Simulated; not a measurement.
input.yaml

```yaml
crystal:
  lattice:
    - [0.0, 2.88243326, 2.88243326]
    - [2.88243326, 0.0, 2.88243326]
    - [2.88243326, 2.88243326, 0.0]
  atoms:
    - { symbol: Mn, position: [0.25, 0.25, 0.25], spin: -0.96 }
    - { symbol: Mn, position: [0.75, 0.75, 0.75], spin: -0.96 }
    - { symbol: Mn, position: [0.5, 0.5, 0.5], spin: 2.92 }
    - { symbol: Ge, position: [0.0, 0.0, 0.0] }
basis:
  ecutwfc: 420
kpoints:
  mp_grid: { grid: [12, 12, 12] }
hamiltonian:
  xc: pbe
scf:
  occupations: { method: gaussian, width: 0.1 }
output:
  forces: true
  stress: true
  eigenvalues: true
  populations: true
magnetization:
  spin_polarized: true
```

Run as
```bash
dft run input.yaml --threads 1 --pin off --max-ram 2560MiB --backend cpu --events-out ev --progress --plain --runs-dir out
```

These are results of DFT PBE, scalar-relativistic, plane waves, PAW, not measurements.

Part of what the program printed, abridged (iterations and final results):

```
SCF iter   1: F=—  HF=-15990.925243 eV  |F-HF|=—  |Δ(HF+E_count)|=         —  Δρ=6.68e-2 (↑5.09e-2 ↓6.68e-2) dr2=3.48e0  dr2_m=4.05e-1  M=1.126 μB ∫|m|=3.865 μB  β_m=0.30  ethr=3.10e-3  ⟨swp⟩=4.4  Hψ=17706  notcnv=0
Mixer restart at iter 1: flushing history
spin=Collinear: Kerker preconditioning applied to the charge; magnetization (m = ρ↑ − ρ↓) channel mixes plain (no charge-response kernel on spin).
SCF iter   2: F=—  HF=-15989.502760 eV  |F-HF|=—  |Δ(HF+E_count)|=    1.42e0  Δρ=2.66e-2 (↑2.00e-2 ↓2.66e-2) dr2=4.48e-1  dr2_m=9.48e-2  M=1.017 μB ∫|m|=4.513 μB  β_m=0.35  ethr=3.10e-3  ⟨swp⟩=2.5  Hψ=9210  notcnv=0  defer=385
SCF iter   3: F=—  HF=-15990.516786 eV  |F-HF|=—  |Δ(HF+E_count)|=    1.01e0  Δρ=2.04e-2 (↑1.38e-2 ↓2.04e-2) dr2=2.52e-1  dr2_m=6.90e-2  M=1.008 μB ∫|m|=4.696 μB  β_m=0.67  ethr=7.60e-4  ⟨swp⟩=2.0  Hψ=6615  notcnv=0  defer=385
SCF iter   4: F=—  HF=-15991.707359 eV  |F-HF|=—  |Δ(HF+E_count)|=    1.19e0  Δρ=1.50e-2 (↑1.12e-2 ↓1.50e-2) dr2=1.81e-1  dr2_m=4.00e-2  M=1.009 μB ∫|m|=4.750 μB  β_m=0.83  ethr=4.27e-4  ⟨swp⟩=2.1  Hψ=8388  notcnv=0  defer=385
SCF iter   5: F=—  HF=-15991.935269 eV  |F-HF|=—  |Δ(HF+E_count)|=   2.28e-1  Δρ=4.32e-3 (↑3.56e-3 ↓4.32e-3) dr2=3.27e-3  dr2_m=5.71e-3  M=1.010 μB ∫|m|=4.725 μB  β_m=0.78  ethr=3.07e-4  ⟨swp⟩=2.2  Hψ=9652  notcnv=0  defer=368
SCF iter   6: F=—  HF=-15991.932886 eV  |F-HF|=—  |Δ(HF+E_count)|=   2.38e-3  Δρ=3.40e-3 (↑3.40e-3 ↓1.21e-3) dr2=3.40e-3  dr2_m=1.92e-3  M=1.010 μB ∫|m|=4.745 μB  β_m=0.81  ethr=5.53e-6  ⟨swp⟩=2.0  Hψ=10129  notcnv=0  defer=367
SCF iter   7: F=—  HF=-15991.932949 eV  |F-HF|=—  |Δ(HF+E_count)|=   6.27e-5  Δρ=1.05e-3 (↑3.83e-4 ↓1.05e-3) dr2=5.81e-4  dr2_m=7.44e-5  M=1.008 μB ∫|m|=4.760 μB  β_m=0.72  ethr=5.53e-6  ⟨swp⟩=2.1  Hψ=9491  notcnv=0  defer=367
SCF iter   8: F=—  HF=-15991.932775 eV  |F-HF|=—  |Δ(HF+E_count)|=   1.74e-4  Δρ=5.38e-4 (↑5.38e-4 ↓2.13e-4) dr2=8.24e-5  dr2_m=5.71e-5  M=1.008 μB ∫|m|=4.763 μB  β_m=0.71  ethr=9.85e-7  ⟨swp⟩=2.0  Hψ=8140  notcnv=0  defer=367
SCF iter   9: F=—  HF=-15991.932796 eV  |F-HF|=—  |Δ(HF+E_count)|=   2.11e-5  Δρ=2.94e-4 (↑8.57e-5 ↓2.94e-4) dr2=1.77e-5  dr2_m=1.43e-5  M=1.008 μB ∫|m|=4.765 μB  β_m=0.86  ethr=1.40e-7  ⟨swp⟩=2.5  Hψ=8589  notcnv=0  defer=367
SCF iter  10: F=—  HF=-15991.932801 eV  |F-HF|=—  |Δ(HF+E_count)|=   4.70e-6  Δρ=1.39e-4 (↑7.05e-5 ↓1.39e-4) dr2=2.01e-5  dr2_m=6.33e-7  M=1.008 μB ∫|m|=4.768 μB  β_m=0.93  ethr=3.01e-8  ⟨swp⟩=2.1  Hψ=6738  notcnv=0  defer=367
SCF iter  11: F=—  HF=-15991.932800 eV  |F-HF|=—  |Δ(HF+E_count)|=   1.26e-6  Δρ=2.39e-5 (↑1.93e-5 ↓2.39e-5) dr2=6.99e-7  dr2_m=4.32e-9  M=1.008 μB ∫|m|=4.768 μB  β_m=0.90  ethr=3.01e-8  ⟨swp⟩=2.0  Hψ=7079  notcnv=0  defer=367
SCF iter  12: F=—  HF=-15991.932800 eV  |F-HF|=—  |Δ(HF+E_count)|=   1.04e-7  Δρ=2.11e-5 (↑2.11e-5 ↓1.18e-5) dr2=3.67e-7  dr2_m=1.33e-8  M=1.008 μB ∫|m|=4.768 μB  β_m=0.95  ethr=1.18e-9  ⟨swp⟩=2.1  Hψ=7539  notcnv=0  defer=367
SCF iter  13: F=—  HF=-15991.932800 eV  |F-HF|=—  |Δ(HF+E_count)|=   4.82e-9  Δρ=6.21e-6 (↑6.21e-6 ↓4.94e-6) dr2=5.40e-8  dr2_m=7.34e-10  M=1.008 μB ∫|m|=4.768 μB  β_m=0.97  ethr=6.21e-10  ⟨swp⟩=2.0  Hψ=8753  notcnv=0  defer=367
SCF iter  14: F=-15991.932800 eV  HF=-15991.932800 eV  |F-HF|=1.38e-8  |Δ(HF+E_count)|=  2.60e-10  Δρ=2.69e-6 (↑2.69e-6 ↓2.35e-6) dr2=1.33e-8  dr2_m=4.15e-11  M=1.008 μB ∫|m|=4.768 μB  ethr=9.15e-11  ⟨swp⟩=7.0  Hψ=20402  notcnv=0
SCF 1 converged in 14 iterations: F = -15991.932800 eV  dr2 = 1.33e-8
SCF converged after 14 iterations
Magnetization: 1.0080 μB (30.0040 up, 28.9960 down)
Absolute magnetization: 4.7648 μB (∫|ρ↑−ρ↓|, with the PAW one-centre terms)
Spin contamination: 1.5082 ħ² per cell (⟨S²⟩ above its minimum at these occupations)
Per-site moments (μB) at R_I (Å): [(-0.88639017, 1.02970742), (-0.88639017, 1.02970742), (2.67729773, 1.02970742), (0.04298731, 1.02970742)]
Free energy (F): -15991.932800 eV
Harris-Foulkes:  -15991.932800 eV  (|F-HF|=1.38e-8)
Internal energy: -15991.920495 eV  (E = F + TS)
E sigma→0 (E₀):  -15991.926647 eV
Entropy (-TS):   -0.012305 eV (-3.076 meV/atom)
Fermi energy:    18.430171 eV
--- Per-component energies (eV) ---
  E_band       = -569.378251
  E_kinetic    = 1038.316045
  E_local      = -6800.926959  (includes V_loc(G=0)·N_el)
  E_nonlocal   = 1142.190379
  E_hartree    = 2885.275967
  E_xc         = -421.501777
  E_vxc        = -507.965957  (∫ρ·V_xc dr)
  E_paw        = -5921.092220  (= ΣΔE_a)
  E_vpaw       = -1211.541476  (= ΣTr[D̂ρ^β])
  E_aug_tail   = 0.000336  (compensation charges beyond the density's cutoff)
  E_ewald      = -7914.182268
  E_smearing   = -0.012305  (= −TS)
--- Forces (eV/Å), atoms counted from 1 ---
  atom   1  Mn     0.00000000     0.00000000     0.00000000
  atom   2  Mn     0.00000000     0.00000000     0.00000000
  atom   3  Mn     0.00000000     0.00000000     0.00000000
  atom   4  Ge     0.00000000     0.00000000     0.00000000
--- Stress (GPa, compression-positive) ---
       -1.369912       0.000000       0.000000
        0.000000      -1.369912       0.000000
        0.000000       0.000000      -1.369912
  P = ⅓ Tr σ = -1.3699 GPa (-13.699 kbar)
--- Band table (eV; the first three rows and the last of 144) ---
  k-point 0 ↑: bands = ["-62.1904", "-60.1206", "-60.0984", "-30.9532", "-30.9532", "-30.9532", "-28.9473", "-28.9473", "-28.9473", "-28.8594", "-28.8594", "-28.8594", "-5.9855", "-5.9855", "-5.9855", "-5.9674", "-5.9674", "6.6432", "14.6053", "14.6053", "14.7321", "14.7321", "14.7321", "15.7603", "15.7603", "15.7603", "18.1643", "18.1643", "19.2660", "19.2660", "19.2660", "19.5864", "19.5864", "20.6867", "23.0745", "23.0745", "23.0745", "24.7285", "24.7285"]
  k-point 1 ↑: bands = ["-62.1903", "-60.1203", "-60.0988", "-30.9535", "-30.9535", "-30.9532", "-28.9456", "-28.9456", "-28.9448", "-28.8622", "-28.8607", "-28.8607", "-5.9857", "-5.9854", "-5.9854", "-5.9672", "-5.9672", "6.7308", "14.3971", "14.3971", "14.5606", "15.0154", "15.0154", "15.7325", "15.7549", "15.7549", "18.1494", "18.1494", "19.1107", "19.1722", "19.1722", "19.5807", "19.5807", "20.8352", "23.0024", "23.0326", "23.0326", "24.4137", "24.7468"]
  k-point 2 ↑: bands = ["-62.1900", "-60.1194", "-60.1000", "-30.9543", "-30.9543", "-30.9533", "-28.9410", "-28.9410", "-28.9382", "-28.8698", "-28.8647", "-28.8647", "-5.9864", "-5.9852", "-5.9852", "-5.9667", "-5.9667", "6.9866", "14.0939", "14.2123", "14.2123", "15.4069", "15.4069", "15.6546", "15.7514", "15.7514", "18.1086", "18.1086", "18.7844", "18.9524", "18.9524", "19.5185", "19.5185", "21.1897", "22.2724", "22.9419", "22.9419", "24.6015", "24.6956"]
  k-point 71 ↓: bands = ["-61.0616", "-61.0616", "-59.2156", "-29.9146", "-29.8924", "-29.8526", "-29.8526", "-29.7919", "-29.7916", "-28.0229", "-28.0229", "-28.0114", "-5.9781", "-5.9781", "-5.9728", "-5.9502", "-5.9460", "9.0432", "13.1457", "13.1457", "14.4299", "15.3685", "16.3102", "16.3102", "16.6426", "16.8744", "16.8744", "17.2981", "17.6319", "19.3514", "19.3514", "19.3934", "19.3934", "19.9020", "19.9411", "20.0309", "24.6730", "26.0590", "26.9180"]
--- Löwdin populations: 4 sites ---
  site symbol q [e]    m [muB]
     0     Mn     14.6986    -0.9659
     1     Mn     14.6986    -0.9659
     2     Mn     14.4816     2.8710
     3     Ge     14.6223     0.0736
  spilling = 0.008456 (of n_electrons = 59.000000)
```

Self-consistency was reached.

It took 27 s on 1 thread of Arm Neoverse V2 (shared host), peak memory 0.53 GiB.